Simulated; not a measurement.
# PdPt (R-3m): further runs

One crystal, PdPt, is run at these levels: PBEsol; tasks: relaxation of cell and atoms.

Program: an electronic-structure code. These are calculated values, not measurements. Logs are shortened: lines on timing, memory, paths and dates and some standing lists are left out, and cuts for length are marked.

## (1) The crystal as given

The structure is trigonal, space group R-3m (No. 166). The conventional cell has a = 2.767 Å, b = 2.767 Å, c = 13.681 Å, α = 90.00°, β = 90.00°, γ = 120.00°. Pt (site symmetry -3m) is surrounded by 6 Pt at 2.77 Å and 6 Pd at 2.78 Å. Around Pd (site symmetry -3m) lie 6 Pd at 2.77 Å and 6 Pt at 2.78 Å.

The cell comes from a database or a generator and needn't be the stable form of this composition.

## (2) Relaxation of cell and atoms, PBEsol, target pressure 20 GPa, at which the enthalpy is minimised

The input, input.yaml:

```yaml
crystal:
  lattice:
    - [1.3834012978, 0.7987071117, 4.5603668681]
    - [-1.3834012978, 0.7987071117, 4.5603668681]
    - [0.0, -1.5974142234, 4.5603668681]
  atoms:
    - { symbol: Pt, position: [0.5, 0.5, 0.5] }
    - { symbol: Pd, position: [0.0, 0.0, 0.0] }
hamiltonian:
  xc: pbesol
  pseudopotentials: { kind: paw }
kpoints:
  mp_grid: { grid: [11, 11, 11] }
scf:
  occupations: { method: fermi_dirac, width: 0.05 }
output:
  forces: true
  stress: true
  eigenvalues: true
relax:
  f_tol: 0.01
  max_steps: 40
  cell: { stress_tol: 0.05, p_target: 20.0 }
```

Potentials or basis: built-in PAW.

The run is started by

```
dft run input.yaml --threads 2 --pin off --max-ram 5632MiB --backend cpu --events-out ev --progress --plain --runs-dir out
```

What it wrote:

```text
Warning: RAYON_NUM_THREADS=2 ignored (pool sized by the plan → 2); use --threads N
basis.fft_grid_basis auto: the FFT boxes are laid along the combinations [[1, 0, -1], [0, 1, -1], [0, 0, 1]] of the cell's own vectors, 2.767, 2.767 and 4.832 Å long. The dense box has 20×20×36 points. Along the cell's own vectors, as sized, it would have 36×36×36, 3.24 times as many. Of the 12 symmetry operations that the crystal satisfies within crystal.symmetry.tolerance (time reversal apart; of a slab, those that keep its plane) the dense box along the cell's own vectors carries 12, and the one as laid loses 8 of those. basis.fft_grid_basis: typed keeps the cell's own vectors: state it where this run's energies or levels are differenced outside the engine with another run's, or held beside a run that keeps those vectors.
Engine: dft, x86_64-unknown-linux-gnu
Pseudopotentials: kind: paw
Pseudopotential: Pt, paw, valence charge 18, recommended cutoff 420 eV (normal), Pt.paw
Pseudopotential: Pd, paw, valence charge 18, recommended cutoff 420 eV (normal), Pd.paw
Functional definition: PBEsol
  exchange = pbesol_x
  correlation = pbesol_c
Crystal: 2 atoms, lattice volume = 30.233 Å³
Basis set: ecut = 420 eV, 591 PW (Γ), FFT grids on a1−a3, a2−a3, a3, exchange–correlation on 40×40×72 points (8 copies of the dense FFT grid, shifted against one another)
Bands: 22, of which v1, the nominal top of the filled ones, is band 18 counted from 1 (17 counted from 0)
Symmetry: 12 space group operations
Space group: R-3m (ITA 166), of the structure as read, at distance tolerance 3.1e-5 Å
k-points: 146 of 1331
Non-local potential: Pt, projectors of the file, l = 0: 3, l = 1: 2, l = 2: 2, l = 3: 1
Non-local potential: Pd, projectors of the file, l = 0: 2, l = 1: 2, l = 2: 2, l = 3: 1
PAW form: soft (Blöchl's): semilocal exchange-correlation on the pseudo side does not see the compensation charge
PAW frozen core: Pt, regenerated for the run's functional, and the local potential with it (the file was generated under x = pbe(κ = 0.804, μ = 0.2195149727645171), c = pbe(β = 0.06672455060314922))
PAW frozen core: Pd, regenerated for the run's functional, and the local potential with it (the file was generated under x = pbe(κ = 0.804, μ = 0.2195149727645171), c = pbe(β = 0.06672455060314922))
PAW one-centre angular grid: Pt, 590 points (default); XC on 64 Gauss nodes
PAW one-centre angular grid: Pd, 590 points (default); XC on 64 Gauss nodes
Initial density: superposition of atomic densities (neutral atoms: chi_scale 0, normalization atom), corrected by the library's trained network
Initial wavefunctions: pseudopotential atomic-orbital guess
Functional: x = pbesol(κ = 0.804, μ = 0.12345679012345678), c = pbesol(β = 0.046)
SCF iter   1: F=—  HF=-19290.553557 eV  |F-HF|=—  |Δ(HF+E_count)|=         —  Δρ=1.37e-2  dr2=5.68e-2  ethr=1.77e-3  ⟨swp⟩=5.7  Hψ=13295  notcnv=0
preconditioner: auto → Kerker (q_TF=auto, 2.809 Å⁻¹)  [metal: Δε(μ)=0.006 eV  Ē_g=9.390 eV  σ=0.050 eV  W_gap=0.03  n_scr=16 (ndim 8)  ℏωp=30.2 eV  f_vac=0.000  D(μ)=4.58/eV (n_scr^D=60)]
SCF iter   2: F=—  HF=-19290.545557 eV  |F-HF|=—  |Δ(HF+E_count)|=   8.00e-3  Δρ=5.44e-3  dr2=8.85e-3  ethr=1.58e-4  ⟨swp⟩=2.0  Hψ=4800  notcnv=0
SCF iter   3: F=—  HF=-19290.543749 eV  |F-HF|=—  |Δ(HF+E_count)|=   1.81e-3  Δρ=1.01e-3  dr2=2.66e-4  ethr=2.46e-5  ⟨swp⟩=2.3  Hψ=4337  notcnv=0
SCF iter   4: F=—  HF=-19290.543716 eV  |F-HF|=—  |Δ(HF+E_count)|=   3.28e-5  Δρ=2.19e-4  dr2=1.12e-5  ethr=7.38e-7  ⟨swp⟩=1.9  Hψ=4140  notcnv=0
SCF iter   5: F=—  HF=-19290.543715 eV  |F-HF|=—  |Δ(HF+E_count)|=   1.34e-6  Δρ=5.12e-5  dr2=7.66e-7  ethr=3.12e-8  ⟨swp⟩=1.0  Hψ=3222  notcnv=0
SCF iter   6: F=-19290.543715 eV  HF=-19290.543715 eV  |F-HF|=1.97e-8  |Δ(HF+E_count)|=   2.02e-8  Δρ=1.28e-5  dr2=4.58e-8  ethr=2.78e-10  ⟨swp⟩=4.5  Hψ=11427  notcnv=0
SCF 1 converged in 6 iterations: F = -19290.543715 eV  dr2 = 4.58e-8
relax step   1: F+E_penalty+E_count = -19290.54371488 eV  Δ(F+E_penalty+E_count) = +0.000e0 eV  max|allowed force component| = 3.762e-29 eV/Å  Δτ_max = 0.0000 Å  P = -5.779 GPa  Ω = 30.233 Å³  (6 SCF iters, dr2 threshold 1.00e-7 eV, accepted)
Crystal: 2 atoms, lattice volume = 26.282 Å³
Basis set: ecut = 420 eV, 525 PW (Γ), FFT grids on a1−a3, a2−a3, a3, exchange–correlation on 40×40×72 points (8 copies of the dense FFT grid, shifted against one another)
Initial density: handed on by an earlier stage of this run
Initial wavefunctions: those handed on with the density
iter 1 solved again at ethr=2.55e-4 eV; its pass at ethr=3.10e-3 eV (dr2=9.16e-2 eV) is discarded
SCF iter   1: F=—  HF=-19290.227219 eV  |F-HF|=—  |Δ(HF+E_count)|=         —  Δρ=1.58e-2  dr2=9.13e-2  ethr=2.55e-4  ⟨swp⟩=1.0  Hψ=16788  notcnv=0
preconditioner: auto → none  [metal: Δε(μ)=0.003 eV  Ē_g=10.781 eV  σ=0.050 eV  W_gap=0.01  n_scr=8 (ndim 8)  ℏωp=32.4 eV  f_vac=0.000  D(μ)=3.86/eV (n_scr^D=60)]
SCF iter   2: F=—  HF=-19290.218656 eV  |F-HF|=—  |Δ(HF+E_count)|=   8.56e-3  Δρ=6.55e-3  dr2=1.36e-2  ethr=2.54e-4  ⟨swp⟩=2.0  Hψ=3654  notcnv=0
[... 70 lines left out ...]
SCF iter   6: F=-19290.447293 eV  HF=-19290.447293 eV  |F-HF|=0.00e0  |Δ(HF+E_count)|=  7.28e-12  Δρ=2.08e-8  dr2=4.48e-14  ethr=1.00e-12  ⟨swp⟩=1.0  Hψ=7008  notcnv=0
SCF 7 converged in 6 iterations: F = -19290.447293 eV  dr2 = 4.48e-14
relax step   7: F+E_penalty+E_count = -19290.44729250 eV  Δ(F+E_penalty+E_count) = -5.753e-4 eV  max|allowed force component| = 8.415e-29 eV/Å  Δτ_max = 0.0000 Å  P = +20.000 GPa  Ω = 27.562 Å³  energy of the carried Pulay correction = -1.933e-6 eV  (6 SCF iters, dr2 threshold 1.46e-8 eV, accepted)
iter 1 solved again at ethr=9.08e-9 eV; its pass at ethr=3.10e-3 eV (dr2=3.27e-6 eV) is discarded
SCF iter   1: F=—  HF=-19290.447291 eV  |F-HF|=—  |Δ(HF+E_count)|=         —  Δρ=5.17e-7  dr2=4.25e-11  ethr=9.08e-9  ⟨swp⟩=4.4  Hψ=23502  notcnv=0
eigensolver tolerance schedule: the retry pair's looser diagonalisation over-reported the residual by 76870.76 of it (diagonalisation noise at 0.29 of the residual, at the tolerance the schedule requests for it); recorded, not acted on — ethr = c·dr2/N_el stays at c = 1.0e-1
iter 2 did not close the SCF: its close was put off for the readings that it lacked (scf_convergence_deferred on its scf_iter line)
SCF iter   2: F=-19290.447294 eV  HF=-19290.447294 eV  |F-HF|=1.46e-11  |Δ(HF+E_count)|=   3.25e-6  Δρ=3.00e-7  dr2=1.81e-11  ethr=1.00e-12  ⟨swp⟩=2.6  Hψ=6265  notcnv=0
iter 3 did not close the SCF: its close was put off for the readings that it lacked (scf_convergence_deferred on its scf_iter line)
SCF iter   3: F=-19290.447294 eV  HF=-19290.447294 eV  |F-HF|=3.64e-12  |Δ(HF+E_count)|=  3.64e-12  Δρ=1.63e-7  dr2=4.15e-12  ethr=1.00e-12  ⟨swp⟩=1.0  Hψ=3212  notcnv=0
iter 4 did not close the SCF: its close was put off for the readings that it lacked (scf_convergence_deferred on its scf_iter line)
SCF iter   4: F=-19290.447294 eV  HF=-19290.447294 eV  |F-HF|=0.00e0  |Δ(HF+E_count)|=  3.64e-12  Δρ=2.13e-8  dr2=5.07e-14  ethr=1.00e-12  ⟨swp⟩=1.0  Hψ=3212  notcnv=0
iter 5 did not close the SCF: its close was put off for the readings that it lacked (scf_convergence_deferred on its scf_iter line)
SCF iter   5: F=-19290.447294 eV  HF=-19290.447294 eV  |F-HF|=7.28e-12  |Δ(HF+E_count)|=  1.09e-11  Δρ=9.49e-9  dr2=1.78e-14  ethr=1.00e-12  ⟨swp⟩=1.0  Hψ=3212  notcnv=0
SCF iter   6: F=-19290.447294 eV  HF=-19290.447294 eV  |F-HF|=3.64e-12  |Δ(HF+E_count)|=  3.64e-12  Δρ=4.53e-9  dr2=5.50e-15  ethr=1.00e-12  ⟨swp⟩=2.0  Hψ=8959  notcnv=0
SCF 8 converged in 6 iterations: F = -19290.447294 eV  dr2 = 5.50e-15
relax step   8: F+E_penalty+E_count = -19290.44729390 eV  Δ(F+E_penalty+E_count) = -1.398e-6 eV  max|allowed force component| = 1.683e-29 eV/Å  Δτ_max = 0.0000 Å  P = +20.000 GPa  Ω = 27.562 Å³  stress off target by 4.71e-4 GPa  SCF on the basis re-selected at this cell (its energy is not comparable with the rows above)  (6 SCF iters)
basis re-selected at this cell: Δ(F+E_penalty+E_count) = -1.398e-6 eV, ΔP = -0.000 GPa vs the last step (what re-selecting the basis moved, of the pressure what is left beyond the Pulay correction that the steps carried, after the strain that the cell walked since its last selection, with what the two solves' SCF thresholds leave and, on support functions, any second-order correction that the steps lacked; it is no measure of the basis error at this ecutwfc). This SCF's stress stands 4.71e-4 GPa from its target on what of the cell is left free (relax.cell.stress_tol is 5.00e-2 GPa) and its largest allowed force component is 1.68e-29 eV/Å (relax.f_tol is 1.00e-2 eV/Å): within both
SCF converged after 6 iterations
Free energy (F): -19290.447294 eV
Harris-Foulkes:  -19290.447294 eV  (|F-HF|=3.64e-12)
Internal energy: -19290.416928 eV  (E = F + TS)
E sigma→0 (E₀):  -19290.432111 eV
Entropy (-TS):   -0.030366 eV (-15.183 meV/atom)
Fermi energy:    23.783606 eV
--- Per-component energies (eV) ---
  E_band       = -198.162981
  E_kinetic    = 1156.371321
  E_local      = -2995.286864  (includes V_loc(G=0)·N_el)
  E_nonlocal   = 421.932005
  E_hartree    = 1178.357816
  E_xc         = -430.462801
  E_vxc        = -516.835901  (∫ρ·V_xc dr)
  E_paw        = -13001.412057  (= ΣΔE_a)
  E_vpaw       = -621.059556  (= ΣTr[D̂ρ^β])
  E_aug_tail   = 0.000384  (compensation charges beyond the density's cutoff)
  E_ewald      = -5620.506237
  E_core_change = 0.589505  (= ΣΔE_core)
  E_smearing   = -0.030366  (= −TS)
  E_closure    = 0.000000  (closes the sum)
  Σ components = -19290.447294   (vs F -19290.447294, Δ=0.00e0)
--- Forces (eV/Å), atoms counted from 1 ---
  atom   1  Pt    -0.00000000     0.00000000    -0.00000000
  atom   2  Pd     0.00000000    -0.00000000    -0.00000000
  max |Σ_I F_I| component: 1.68e-28 eV/Å
--- Stress (GPa, compression-positive) ---
       20.000471       0.000000       0.000000
        0.000000      20.000471      -0.000000
        0.000000      -0.000000      19.999641
  P = ⅓ Tr σ = 20.0002 GPa (200.002 kbar)
--- Band table (eV; the first three rows and the last of 146) ---
  k-point 0: bands = ["-74.8915", "-60.6347", "-29.0820", "-28.8608", "-28.8608", "-26.4487", "-26.1402", "-26.1402", "13.9574", "16.8998", "19.7246", "19.7246", "20.1186", "20.2722", "20.2722", "22.2099", "22.2099", "23.7804", "23.8518", "23.8518", "31.1471", "38.5883"]
  k-point 1: bands = ["-74.8888", "-60.6308", "-29.0743", "-28.9011", "-28.8706", "-26.4474", "-26.1727", "-26.1481", "14.2847", "17.1399", "19.5314", "19.9393", "20.0762", "20.2563", "20.4166", "22.0374", "22.1731", "22.2543", "23.7446", "25.7196", "31.1412", "39.0953"]
  k-point 2: bands = ["-74.8815", "-60.6204", "-29.0539", "-29.0085", "-28.8967", "-26.4439", "-26.2595", "-26.1693", "15.1864", "17.7520", "19.1121", "19.6060", "20.4684", "20.5619", "20.8477", "20.9143", "21.7017", "22.4402", "23.4668", "27.5808", "31.3755", "39.1940"]
  k-point 145: bands = ["-74.8888", "-60.6310", "-29.0468", "-28.9016", "-28.8701", "-26.4824", "-26.1725", "-26.1488", "15.4347", "17.6316", "19.3207", "19.5211", "20.1819", "20.3270", "20.7216", "20.9446", "21.8870", "22.1090", "22.7885", "23.1688", "37.9910", "38.9473"]
--- Relaxed structure (6 steps of the walk, 6 accepted, 2 SCFs on fresh bases) ---
  F+E_penalty+E_count = -19290.44729390 eV   max|allowed force component| = 1.683e-29 eV/Å   (the final SCF, on the basis selected at the relaxed cell)
  cell:  # Å, volume = 27.5621 Å³
    - [1.3466870822856547, 0.777510149471815, 4.3872038263119455]
    - [-1.3466870822856547, 0.777510149471815, 4.3872038263119455]
    - [2.7792340169144373e-33, -1.5550202989436293, 4.3872038263119455]
  atoms:
    - { symbol: Pt, position: [0.49999999999999994, 0.49999999999999994, 0.5] }
    - { symbol: Pd, position: [-2.9724281113571513e-33, 2.9189167779174687e-33, 5.362131236700555e-35] }
```

It took 6.8 s on 2 threads of AMD EPYC 9R45 (Zen 5), shared host; peak memory 0.43 GiB.

What came out:

| Quantity | Value |
| --- | --- |
| Free energy | -19290.4473 eV |
| Relaxed volume | 13.78 Å³/atom |
| Relaxed cell | a = 4.655 Å, b = 4.655 Å, c = 4.655 Å, α = 33.63°, β = 33.63°, γ = 33.63° |
| Space group after relaxing (to 0.05 Å) | R-3m (No. 166) |
| Energy change on relaxing (the enthalpy is what falls) | +48.2 meV/atom |
| Ionic steps | 8 |
| Pressure after relaxing | 20.0 GPa |
| Band gap on the k mesh | none (metal or under the smearing width) |

Step by step:
| step | energy change (eV) | largest force (eV/Å) | volume (Å³) |
| --- | --- | --- | --- |
| 1 | 0.0000 | 0.0000 | 30.23 |
| 2 | 0.3266 | 0.0000 | 26.28 |
| 3 | 0.0675 | 0.0000 | 27.81 |
| 4 | 0.0928 | 0.0000 | 27.58 |
| 5 | 0.0957 | 0.0000 | 27.56 |
| 6 | 0.0970 | 0.0000 | 27.56 |
| 7 | 0.0964 | 0.0000 | 27.56 |
| 8 | 0.0964 | 0.0000 | 27.56 |

Final structure:
```
Pt Pd
1.0
     1.34669    0.77751    4.38720
    -1.34669    0.77751    4.38720
     0.00000   -1.55502    4.38720
Pt Pd
1 1
Direct
  0.50000 0.50000 0.50000
  0.00000 0.00000 0.00000
```

Levels at points of the mesh, in eV from the Fermi level:
| k point | band 15 | band 16 | band 17 | band 18 | band 19 | band 20 | band 21 | band 22 |
| --- | --- | --- | --- | --- | --- | --- | --- | --- |
| (0.00, 0.00, 0.00) | -3.51 | -1.57 | -1.57 | 0.00 | 0.07 | 0.07 | 7.36 | 14.80 |

Caveat: the plane-wave basis is chosen anew once the cell has moved, so the energies of steps on either side of that aren't comparable; the PAW data sets come from PBE, with cores solved anew for the run's functional, which leaves a small shift of forces and pressure.

## (3) Relaxation of cell and atoms, PBEsol, target pressure 30 GPa, at which the enthalpy is minimised

Edit input.yaml of step 2 so:

```diff
@@ -22,2 +22,2 @@
   max_steps: 40
-  cell: { stress_tol: 0.05, p_target: 20.0 }
+  cell: { stress_tol: 0.05, p_target: 30.0 }
```

Potentials or basis: built-in PAW.

The run is started by

```
dft run input.yaml --threads 2 --pin off --max-ram 5632MiB --backend cpu --events-out ev --progress --plain --runs-dir out
```

It took 6.9 s on 2 threads of AMD EPYC 9R45 (Zen 5), shared host; peak memory 0.46 GiB.

The run converged. Its results:

```
Free energy                                            : -19290.3346 eV
Relaxed volume                                         : 13.42 Å³/atom
Relaxed cell                                           : a = 4.612 Å, b = 4.612 Å, c = 4.612 Å, α = 33.65°, β = 33.65°, γ = 33.65°
Space group after relaxing (to 0.05 Å)                 : R-3m (No. 166)
Energy change on relaxing (the enthalpy is what falls) : +104.6 meV/atom
Ionic steps                                            : 8
Pressure after relaxing                                : 30.0 GPa
Band gap on the k mesh                                 : none (metal or under the smearing width)
```

The path:
```
step  energy change (eV)  largest force (eV/Å)  volume (Å³)
   1              0.0000                0.0000        30.23
   2              0.3493                0.0000        26.19
   3              0.1800                0.0000        26.99
   4              0.2059                0.0000        26.84
   5              0.2081                0.0000        26.83
   6              0.2099                0.0000        26.83
   7              0.2091                0.0000        26.84
   8              0.2091                0.0000        26.84
```

Final structure:
```
CELL_PARAMETERS angstrom
1.33498 0.77075 4.34687
-1.33498 0.77075 4.34687
0.00000 -1.54150 4.34687
ATOMIC_POSITIONS crystal
Pt 0.50000 0.50000 0.50000
Pd 0.00000 0.00000 0.00000
```

Levels at points of the mesh, in eV from the Fermi level:
| k point | band 14 | band 15 | band 16 | band 17 | band 18 | band 19 | band 20 | band 21 | band 22 |
| --- | --- | --- | --- | --- | --- | --- | --- | --- | --- |
| (0.00, 0.00, 0.00) | -3.67 | -3.67 | -1.64 | -1.64 | -0.08 | 0.08 | 0.08 | 7.61 | 14.74 |

Caveat: the plane-wave basis is chosen anew once the cell has moved, so the energies of steps on either side of that aren't comparable; the PAW data sets come from PBE, with cores solved anew for the run's functional, which leaves a small shift of forces and pressure.
